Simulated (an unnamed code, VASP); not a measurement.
# Cross-check of Hf15AlO32 between VASP and the unnamed code

One calculation is typed for both programs; each brings its own data sets and cutoff. How far apart do they land? The structure shown is the end of the VASP relaxation below.

Program: the unnamed code. Level of theory: plane waves, with VASP 6.6.1 beside it; single point at PBEsol. Results are calculated unless marked as measured.

### 1. The starting structure

The cell holds 48 atoms: 1 Al, 15 Hf and 32 O. Cell: a = 9.447 Å, b = 8.418 Å, c = 9.447 Å, α = 110.8°, β = 113.9°, γ = 108.2°. It derives from HfO2. Nearest the centre at fractional (0.582, 0.492, 0.367): Al1 at 0.24 Å, O17 at 1.89 Å, O33 at 1.98 Å, O37 at 2.00 Å, O24 at 2.04 Å, O29 at 2.10 Å, O45 at 2.20 Å, O42 at 2.47 Å. The cell carries charge −1.

### 2. VASP: relaxation, PBEsol

This run makes the geometry at which the two programs are then compared.

Lines of VASP's logs that name or quote its potential files are left out.

The input, INCAR:

```
SYSTEM = Hf15AlO32
PREC = Normal
ENCUT = 400
EDIFF = 1E-05
NELM = 120
ISMEAR = 0
SIGMA = 0.05
LREAL = Auto
ALGO = Fast
GGA = PS
NELECT = 256
NBANDS = 168
LASPH = .TRUE.
LORBIT = 11
LWAVE = True
LCHARG = .FALSE.
KPAR = 4
NCORE = 2
IBRION = 2
NSW = 50
ISIF = 2
EDIFFG = -0.03
POTIM = 0.4
MAXMIX = 40
ISYM = 0
```

The input, POSCAR:

```
Hf15AlO32
1.0
   -5.9673531359      5.1550931108      5.2013982443
    4.2103679987     -5.1550931108      5.1530429213
    5.9673531359      5.1550931108     -5.2013982443
Al Hf O
1 15 32
Direct
    0.5852304300      0.4944742100      0.3706138500
    0.0818768200      0.9923264200      0.3670382700
    0.0818768200      0.4923264200      0.8670382700
    0.5818768200      0.9923264200      0.8670382700
    0.8747118500      0.7576735800      0.8395504000
    0.3747118500      0.2576735800      0.8395504000
    0.3747118500      0.7576735800      0.3395504000
    0.8747118500      0.2576735800      0.3395504000
    0.4181231800      0.5076735800      0.6329617300
    0.9181231800      0.0076735800      0.6329617300
    0.9181231800      0.5076735800      0.1329617300
    0.4219557100      0.0159824400      0.1412015400
    0.1252881500      0.2423264200      0.1604496000
    0.6252881500      0.7423264200      0.1604496000
    0.6252881500      0.2423264200      0.6604496000
    0.1252881500      0.7423264200      0.6604496000
    0.5084004100      0.4591707000      0.1221475200
    0.0048688100      0.9563200200      0.1176422900
    0.0048688100      0.4563200200      0.6176422900
    0.5048688100      0.9563200200      0.6176422900
    0.6613222700      0.7936799800      0.7985487900
    0.1613222700      0.2936799800      0.7985487900
    0.1613222700      0.7936799800      0.2985487900
    0.6640264600      0.2934222700      0.3027137100
    0.4951311900      0.5436799800      0.8823577100
    0.9951311900      0.0436799800      0.8823577100
    0.9951311900      0.5436799800      0.3823577100
    0.4951311900      0.0436799800      0.3823577100
    0.3388113700      0.2067624000      0.2057158300
    0.8386777300      0.7063200200      0.2014512100
    0.8386777300      0.2063200200      0.7014512100
    0.3386777300      0.7063200200      0.7014512100
    0.8576529800      0.7090529000      0.5937028500
    0.3616918800      0.2143103300      0.5947293400
    0.3616918800      0.7143103300      0.0947293400
    0.8616918800      0.2143103300      0.0947293400
    0.3781227400      0.5385450300      0.4018855100
    0.8804190100      0.0356896700      0.3973815500
    0.8804190100      0.5356896700      0.8973815500
    0.3804190100      0.0356896700      0.8973815500
    0.1383081200      0.2856896700      0.4052706600
    0.6428280300      0.7841146000      0.4140031500
    0.6383081200      0.2856896700      0.9052706600
    0.1383081200      0.7856896700      0.9052706600
    0.6198720900      0.4625088600      0.6021430200
    0.1195809900      0.9643103300      0.6026184500
    0.1195809900      0.4643103300      0.1026184500
    0.6195809900      0.9643103300      0.1026184500
```

The input, KPOINTS:

```
Automatic mesh
0
Gamma
2 2 2
0 0 0
```

The projector-augmented-wave data sets are Al, Hf and O (PBE family, release 64).

Started as:

```
> mpirun -np 8 vasp_std
```

Numbers of over 12 decimals in the logs are rounded to 6 here.

Log:

```text
[banner, memory and clock lines left out]
running    8 mpi-ranks, on    1 nodes
[...]
|                                                                             |
|               ----> ADVICE to this user running VASP <----                  |
|                                                                             |
|     You enforced a specific xc type in the INCAR file but a different       |
|     [... a line on the potential file left out ...]
|     I HOPE YOU KNOW WHAT YOU ARE DOING!                                     |
|                                                                             |

 LDA part: xc-table for (Slater+PW92), standard interpolation
 POSCAR, INCAR and KPOINTS ok, starting setup
[...]
entering main loop
       N       E                     dE             d eps       ncg     rms          rms(c)
DAV:   1     0.122165472896E+04    0.12217E+04   -0.11478E+05  2688   0.116E+03
DAV:   2    -0.463823903358E+03   -0.16855E+04   -0.16242E+04  3352   0.286E+02
[...]
1 F= -.49537909E+03 E0= -.49537909E+03  d E =-.495379E+03
[... from here on, the cycles between the ionic steps are left out ...]
   2 F= -.49567530E+03 E0= -.49567530E+03  d E =-.296212E+00
  17 F= -.49599634E+03 E0= -.49599634E+03  d E =-.139470E-01
  18 F= -.49600392E+03 E0= -.49600392E+03  d E =-.758257E-02
  19 F= -.49600402E+03 E0= -.49600402E+03  d E =-.767901E-02
  20 F= -.49600784E+03 E0= -.49600784E+03  d E =-.381608E-02
  21 F= -.49600788E+03 E0= -.49600788E+03  d E =-.385570E-02
  22 F= -.49600957E+03 E0= -.49600957E+03  d E =-.168962E-02
  23 F= -.49600960E+03 E0= -.49600960E+03  d E =-.172117E-02
  24 F= -.49601040E+03 E0= -.49601040E+03  d E =-.803083E-03
  25 F= -.49601040E+03 E0= -.49601040E+03  d E =-.803663E-03
  26 F= -.49601087E+03 E0= -.49601087E+03  d E =-.467480E-03
  27 F= -.49601087E+03 E0= -.49601087E+03  d E =-.464566E-03
  28 F= -.49601113E+03 E0= -.49601113E+03  d E =-.266617E-03
  29 F= -.49601113E+03 E0= -.49601113E+03  d E =-.266614E-03
  30 F= -.49601131E+03 E0= -.49601131E+03  d E =-.182294E-03
 trial-energy change:   -0.000182  1 .order   -0.000171   -0.000374    0.000032
 step:   1.0417(harm=  1.0417)  dis= 0.00123  next Energy=  -496.011305 (dE=-0.172E-03)
 reached required accuracy - stopping structural energy minimisation
 writing wavefunctions
```

OUTCAR, selected parts (step 2):

```text
  Total      -19.4558544    -21.6709030    -15.7982658     -3.5435278     -1.0805874      2.3900421
  in kB      -57.4245271    -63.9623082    -46.6290467    -10.4588267     -3.1893855      7.0542797
  external PRESSURE =     -56.0052940 kB  Pullay stress =       0.0000000 kB

 POSITION                                       TOTAL-FORCE (eV/Angst)
 -----------------------------------------------------------------------------------
      0.65738      2.44069      3.47623        -0.002257     -0.003448     -0.001082
      5.85662     -2.78729      3.66432         0.005602      0.012050      0.007177
      6.77335      2.34402     -1.55440        -0.005714      0.000395      0.003211
      5.90079      2.35230      3.61757        -0.011946     -0.000355     -0.004516
      2.94111      4.87508      4.08376         0.009746     -0.013963     -0.014926
      3.95747      4.97836     -1.10026        -0.007122      0.005893     -0.002983
      2.93908     -0.15892      4.09562        -0.001149      0.019519     -0.012500
     -2.10050      4.91033      4.10736         0.002110     -0.008042     -0.003614
      3.40134      2.80649      1.51386        -0.006853      0.008231      0.007286
     -1.68151      7.92163      1.50764         0.018463      0.007358     -0.010139
     -2.55015      2.80896      6.70997         0.001943      0.003882      0.001574
     -1.66690      2.81625      1.50378         0.012622     -0.013673      0.015666
      1.19437      0.25534      1.10178        -0.018159      0.013725     -0.015614
      0.37446      0.27755      6.22945        -0.006732     -0.002052     -0.003863
[...]
-----------------------------------------------------------------------------------
    total drift:                                0.039199      0.033071      0.006334

  FREE ENERGIE OF THE ION-ELECTRON SYSTEM (eV)
  ---------------------------------------------------
  free  energy   TOTEN  =      -496.0113149914 eV

  energy  without entropy=     -496.0113149914  energy(sigma->0) =     -496.01131499

 reached required accuracy - stopping structural energy minimisation

[... 2 further parts left out ...]
```

(Continued in part 2 of 2.)

[Lines on the potential files, build, host, timing and source positions are cut from VASP's logs without a mark.]

[Logs are printed without paths, hosts, clocks, repeated set-up lines and the standing remarks that a program may print on its own settings, such as how far it seeks lower states.]

[Hosts, paths, dates, database ids (printed as entryN), source tags and the programs' standing remarks are cut or masked in the printed files.]
